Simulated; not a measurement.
# Fe (P-1): reference runs

Aim: a first look at Fe with PBEsol, on the cell as given and on a disturbed one.

Everything below comes from runs of the program. Logs are shortened: lines on timing, memory, paths and dates and some standing lists are left out, and cuts for length are marked.

## (1) Starting point

The typed cell holds 2 atoms: a = 2.415 Å, b = 2.647 Å, c = 4.273 Å, α = 89.96°, β = 89.90°, γ = 63.01°.

This isn't the form of Fe at room conditions, which is bcc.

## (2) Single point, PBEsol, collinear spin, ferromagnetic start

Input file input.yaml:

```yaml
crystal:
  lattice:
    - [2.4153734936, 0.0, 0.0]
    - [1.2012560615, 2.3586740141, 0.0]
    - [0.0072576999, -0.0001609533, 4.2730867543]
  atoms:
    - { symbol: Fe, position: [0.13699537, 0.22948466, 0.2499991], spin: 3.0 }
    - { symbol: Fe, position: [0.86300463, 0.77051534, 0.7500009], spin: 3.0 }
kpoints:
  mp_grid: { grid: [12, 11, 6] }
scf:
  occupations: { method: fermi_dirac, width: 0.05 }
hamiltonian:
  xc: pbesol
  pseudopotentials: { kind: all_electron, lapw: { basis_error: 0.001 } }
magnetization:
  spin_polarized: true
output:
  forces: true
  stress: true
  eigenvalues: true
  populations: true
```

Potentials or basis: all-electron LAPW, scalar-relativistic.

Started as:

```sh
> dft run input.yaml --threads 2 --pin off --max-ram 6144MiB --backend cpu --events-out ev --progress --plain --runs-dir out
```

Standard output:

```text
Warning: RAYON_NUM_THREADS=2 ignored (pool sized by the plan → 2); use --threads N
Fe: projections on atomic orbitals take those of the free atom 1s2 2s2 2p6 3s2 3p6 3d6 4s2, of charge +0.00 (hamiltonian.pseudopotentials.projection_atoms)
LAPW: plane waves up to 9.272 Å⁻¹, error target 1.0e-3 eV per atom; small_component_spin mean_spin; Fe in spheres of 1.208 Å, 16 of its electrons in bands, Dirac shells [] (how accurate: hamiltonian.pseudopotentials.lapw.basis_error, Limitations)
Engine: dft, aarch64-unknown-linux-gnu
Pseudopotentials: kind: all_electron
Pseudopotential: Fe, LAPW, valence charge 16, lapw/all_electron/scalar/gaussian/Fe, Koelling and Harmon's equation, gaussian nucleus
Functional definition: PBEsol
  exchange = pbesol_x
  correlation = pbesol_c
Crystal: 2 atoms, lattice volume = 24.344 Å³
Basis set: ecut = 327.514473157536 eV, 333 PW (Γ), exchange–correlation at level 2
Bands: 23, of which v1, the nominal top of the filled ones, is band 16 counted from 1 (15 counted from 0)
Symmetry: 2 space group operations
Space group: P-1 (ITA 2), of the structure as read, at distance tolerance 2.9e-5 Å
Magnetic group: BNS 2.4 (UNI 4), of the structure as read, at distance tolerance 2.9e-5 Å
k-points: 398 of 792
Non-local potential: Fe, projectors of the file, none
Initial density: superposition of atomic densities (chi_scale 0.1, normalization cell)
Starting moments: Σ|m| = 6 μB on 2 of 2 sites
Initial wavefunctions: plane waves of lowest kinetic energy (no species holds an atomic orbital)
Functional: x = pbesol(κ = 0.804, μ = 0.12345679012345678), c = pbesol(β = 0.046)
iter 1 solved again at ethr=7.07e-5 eV; its pass at ethr=1.00e-1 eV (dr2=2.26e-2 eV) is discarded
SCF iter   1: F=—  HF=-69204.337607 eV  |F-HF|=—  |Δ(HF+E_count)|=         —  Δρ=1.93e-2 (↑1.85e-2 ↓1.93e-2)  dr2=2.29e-2  dr2_m=6.97e-2  M=5.158 μB ∫|m|=5.210 μB  β_m=0.30  ethr=7.07e-5  ⟨swp⟩=3.2  Hψ=137824  notcnv=0
Mixer restart at iter 1: flushing history
preconditioner: auto → none  [metal: Δε(μ)=0.001 eV  Ē_g=8.507 eV  σ=0.050 eV  W_gap=0.00  n_scr=4 (ndim 8)  ℏωp=30.1 eV  f_vac=0.000  D(μ)=2.11/eV (n_scr^D=22)  sad-step TF]
SCF iter   2: F=—  HF=-69204.402126 eV  |F-HF|=—  |Δ(HF+E_count)|=   6.45e-2  Δρ=1.39e-2 (↑1.27e-2 ↓1.39e-2)  dr2=1.12e-2  dr2_m=3.51e-2  M=5.149 μB ∫|m|=5.224 μB  β_m=0.45  ethr=7.07e-5  ⟨swp⟩=2.0  Hψ=51521  notcnv=0  defer=5
SCF iter   3: F=—  HF=-69204.471946 eV  |F-HF|=—  |Δ(HF+E_count)|=   6.98e-2  Δρ=7.14e-3 (↑6.86e-3 ↓7.14e-3)  dr2=3.76e-3  dr2_m=9.37e-3  M=5.048 μB ∫|m|=5.172 μB  β_m=0.49  ethr=3.49e-5  ⟨swp⟩=3.0  Hψ=55581  notcnv=0  defer=1
iter 4 solved again at ethr=2.33e-7 eV; its pass at ethr=1.18e-5 eV (dr2=7.46e-5 eV) is discarded
SCF iter   4: F=—  HF=-69204.492809 eV  |F-HF|=—  |Δ(HF+E_count)|=   2.09e-2  Δρ=6.13e-4 (↑2.91e-4 ↓6.13e-4)  dr2=7.46e-5  dr2_m=3.09e-5  M=5.004 μB ∫|m|=5.176 μB  β_m=0.73  ethr=2.33e-7  ⟨swp⟩=2.0  Hψ=92621  notcnv=0
SCF iter   5: F=—  HF=-69204.494156 eV  |F-HF|=—  |Δ(HF+E_count)|=         —  Δρ=2.01e-4 (↑2.01e-4 ↓1.91e-4)  dr2=1.12e-6  dr2_m=7.99e-6  M=5.007 μB ∫|m|=5.182 μB  β_m=0.86  ethr=2.33e-7  ⟨swp⟩=2.0  Hψ=49774  notcnv=0
the basis was enlarged: its passes take 899.5 KiB over the memory plan, 2 of 2 planned eigensolver slots
SCF iter   6: F=—  HF=-69204.494253 eV  |F-HF|=—  |Δ(HF+E_count)|=   9.70e-5  Δρ=8.08e-5 (↑4.08e-5 ↓8.08e-5)  dr2=9.00e-7  dr2_m=6.61e-7  M=5.002 μB ∫|m|=5.180 μB  β_m=0.79  ethr=3.51e-9  ⟨swp⟩=3.3  Hψ=57048  notcnv=0
SCF iter   7: F=—  HF=-69204.494250 eV  |F-HF|=—  |Δ(HF+E_count)|=   3.23e-6  Δρ=1.01e-5 (↑7.44e-6 ↓1.01e-5)  dr2=9.85e-9  dr2_m=1.49e-8  M=5.001 μB ∫|m|=5.180 μB  β_m=0.89  ethr=2.81e-9  ⟨swp⟩=2.2  Hψ=49993  notcnv=0
SCF iter   8: F=-69204.494250 eV  HF=-69204.494250 eV  |F-HF|=2.49e-9  |Δ(HF+E_count)|=   3.82e-8  Δρ=3.97e-6 (↑2.02e-6 ↓3.97e-6)  dr2=1.13e-8  dr2_m=6.70e-10  M=5.001 μB ∫|m|=5.180 μB  ethr=3.08e-11  ⟨swp⟩=3.0  Hψ=56402  notcnv=0
SCF 1 converged in 8 iterations: F = -69204.494250 eV  dr2 = 1.13e-8
SCF converged after 8 iterations
Magnetization: 5.0014 μB (18.5007 up, 13.4993 down)
Absolute magnetization: 5.1799 μB (∫|ρ↑−ρ↓|)
Spin contamination: 0.0767 ħ² per cell (⟨S²⟩ above its minimum at these occupations)
Per-site moments (μB) at R_I (Å): [(2.540924003315311, 1.207686728804063), (2.540924003315311, 1.207686728804063)]
Free energy (F): -69204.494250 eV
Harris-Foulkes:  -69204.494250 eV  (|F-HF|=2.49e-9)
Internal energy: -69204.477014 eV  (E = F + TS)
E sigma→0 (E₀):  -69204.485632 eV
Entropy (-TS):   -0.017236 eV (-8.618 meV/atom)
Fermi energy:    17.205152 eV
--- Per-component energies (eV) ---
  E_band       = -463.523365
  E_kinetic    = 70144.264736
  E_xc         = -2980.029951
  E_electrostatic = -136368.711799  (all electrons and nuclei)
  E_smearing   = -0.017236  (= −TS)
  E_closure    = 0.000000  (closes the sum)
  E_atoms      = -69185.398888  (free atoms, spherical and without spin; not in F)
  Σ components = -69204.494250   (vs F -69204.494250, Δ=0.00e0)
  Basis errors (estimates in eV, not in F): energy 3.1e-4 per atom: plane waves 2.7e-4 (1.4e-4 summed), levels above the bands 1.1e-82, relativity 6.0e-9, radial functions 3.6e-5, core shells 1.1e-8; eigenvalues (radial functions only) 5.6e-7; not estimated: angular momenta, meshes, grids; target (lapw.basis_error) 1.0e-3; muffin-tin radii Fe 1.208 Å
--- Forces (eV/Å), atoms counted from 1 ---
  atom   1  Fe     0.02826349    -0.06669264     0.00009530
  atom   2  Fe    -0.02826349     0.06669264    -0.00009530
  max |Σ_I F_I| component: 0.00e0 eV/Å
--- Stress (GPa, compression-positive) ---
      -12.061327      -0.231558       0.062921
       -0.231558     -12.497478      -0.002588
        0.062921      -0.002588     -11.188521
  P = ⅓ Tr σ = -11.9158 GPa (-119.158 kbar)
--- Band table (eV; the first three rows and the last of 796) ---
  k-point 0 ↑: bands = ["-70.7385", "-70.6867", "-37.0490", "-36.8174", "-36.7508", "-36.7341", "-36.6684", "-36.6595", "8.7448", "12.3426", "14.2976", "14.3750", "15.0908", "15.0999", "15.4574", "15.5112", "15.9935", "16.2097", "16.6995", "16.7700", "22.8094", "35.0466", "39.2359"]
  k-point 1 ↑: bands = ["-70.7350", "-70.6902", "-37.0285", "-36.8149", "-36.7549", "-36.7536", "-36.6678", "-36.6601", "8.9945", "12.2514", "14.2953", "14.3570", "14.9996", "15.2125", "15.3784", "15.4374", "15.9221", "16.0972", "16.2723", "16.6632", "24.1320", "35.3463", "37.4445"]
  k-point 2 ↑: bands = ["-70.7256", "-70.6997", "-36.9727", "-36.8266", "-36.7879", "-36.7659", "-36.6661", "-36.6617", "9.7110", "11.7720", "14.3232", "14.3410", "14.7708", "14.7780", "15.2718", "15.3120", "15.5912", "16.2668", "16.3599", "16.3770", "26.9703", "33.9889", "36.2284"]
  k-point 397 ↓: bands = ["-67.7429", "-67.7156", "-34.2624", "-34.2150", "-34.0515", "-33.9951", "-33.9249", "-33.8764", "13.9947", "14.6574", "15.0038", "15.9797", "17.1260", "17.4779", "18.0758", "19.1268", "19.2888", "19.5981", "20.2124", "22.6509", "26.2562", "26.9745", "30.7299"]
--- Löwdin populations: 2 sites ---
  site symbol       q [e]    m [muB]
     0     Fe     25.7794     2.5684
     1     Fe     25.7794     2.5684
  spilling = 0.008486 (of n_electrons = 52.000000)
```

It took 80 s on 2 threads of Arm Neoverse V2, shared host; peak memory 1.3 GiB.

What came out:

```
Free energy            : -69204.4943 eV
Pressure               : -11.9 GPa
Largest force          : 0.072 eV/Å
Band gap on the k mesh : none (metal or under the smearing width)
Net moment             : 5.00 μB per cell
Absolute moment        : 5.18 μB per cell
Site moments           : Fe +2.54 μB
```

Forces in eV/Å, atoms in the order of the input:
```
Fe   0.028 -0.067  0.000
Fe  -0.028  0.067  0.000
```

Levels at points of the mesh, in eV from the Fermi level:
Spin up:
```
             k point  band 16  band 17  band 18  band 19  band 20  band 21
  (0.00, 0.00, 0.00)    -1.69    -1.21    -1.00    -0.51    -0.44     5.60
 (0.00, 0.00, -0.50)    -1.96    -1.22    -1.22    -0.84    -0.84    13.17
 (-0.50, 0.00, 0.00)    -0.69    -0.36    -0.33     1.43     4.13     8.71
(-0.50, 0.00, -0.50)    -0.95    -0.20    -0.20     2.21     2.22     7.10
```
Spin down:
```tsv
k point	band 12	band 13	band 14	band 15	band 16	band 17
(0.00, 0.00, 0.00)	-0.82	-0.26	0.30	0.37	0.87	0.94
(0.00, 0.00, -0.50)	-1.00	-0.48	-0.48	0.67	0.67	1.35
(-0.50, 0.00, 0.00)	-0.78	-0.13	0.25	0.28	2.07	2.20
(-0.50, 0.00, -0.50)	-1.56	0.55	0.55	1.27	1.27	2.29
```

## (3) Single point, PBEsol, collinear spin, ferromagnetic start (atoms moved at random, drawn with an rms of 0.05 Å)

Changes to input.yaml since step 2:

```diff
@@ -6,4 +6,4 @@
   atoms:
-    - { symbol: Fe, position: [0.13699537, 0.22948466, 0.2499991], spin: 3.0 }
-    - { symbol: Fe, position: [0.86300463, 0.77051534, 0.7500009], spin: 3.0 }
+    - { symbol: Fe, position: [0.131239, 0.239002, 0.254766], spin: 3.0 }
+    - { symbol: Fe, position: [0.861374, 0.804319, 0.749047], spin: 3.0 }
 kpoints:
```

Potentials or basis: all-electron LAPW, scalar-relativistic.

Started as:

```sh
> dft run input.yaml --threads 2 --pin off --max-ram 6144MiB --backend cpu --events-out ev --progress --plain --runs-dir out
```

Run time: 84 s. Hardware: 2 threads of Arm Neoverse V2, shared host; peak memory 1.3 GiB.

The run converged. Its results:

```yaml
Free_energy: -69204.4925 eV
Pressure: -11.8 GPa
Largest_force: 0.223 eV/Å
Band_gap_on_the_k_mesh: none (metal or under the smearing width)
Net_moment: 5.02 μB per cell
Absolute_moment: 5.19 μB per cell
Site_moments: Fe +2.55 μB
```

Forces in eV/Å, atoms in the order of the input:
```
Fe  -0.057  0.062 -0.207
Fe   0.057 -0.062  0.207
```

Stress tensor (GPa, compression positive):
```
-11.94   0.74   0.10
  0.74 -12.24  -0.19
  0.10  -0.19 -11.23
```

Levels at points of the mesh, in eV from the Fermi level:
Spin up:
| k point | band 15 | band 16 | band 17 | band 18 | band 19 | band 20 | band 21 | band 22 |
| --- | --- | --- | --- | --- | --- | --- | --- | --- |
| (0.00, 0.00, 0.00) | -1.76 | -1.68 | -1.26 | -0.91 | -0.51 | -0.46 | 5.59 | 17.94 |
| (0.00, 0.00, -0.50) | -1.96 | -1.95 | -1.26 | -1.17 | -0.84 | -0.82 | 13.00 | 13.34 |
| (-0.50, 0.00, 0.00) | -1.78 | -0.59 | -0.36 | -0.34 | 1.39 | 4.16 | 8.66 | 9.21 |
| (-0.50, 0.00, -0.50) | -1.03 | -1.02 | -0.22 | -0.21 | 2.18 | 2.29 | 7.06 | 7.13 |
Spin down:
```csv
k point,band 10,band 11,band 12,band 13,band 14,band 15,band 16,band 17,band 18,band 19
"(0.00, 0.00, 0.00)",-3.54,-0.82,-0.76,-0.26,0.27,0.42,0.86,0.97,1.67,2.07
"(0.00, 0.00, -0.50)",-6.01,-1.01,-0.93,-0.55,-0.46,0.67,0.68,1.34,1.43,2.14
"(-0.50, 0.00, 0.00)",-2.61,-2.53,-0.77,-0.23,0.32,0.41,2.18,2.23,2.30,3.24
"(-0.50, 0.00, -0.50)",-3.00,-1.58,-1.49,0.58,0.66,1.12,1.16,2.30,2.30,3.37
```
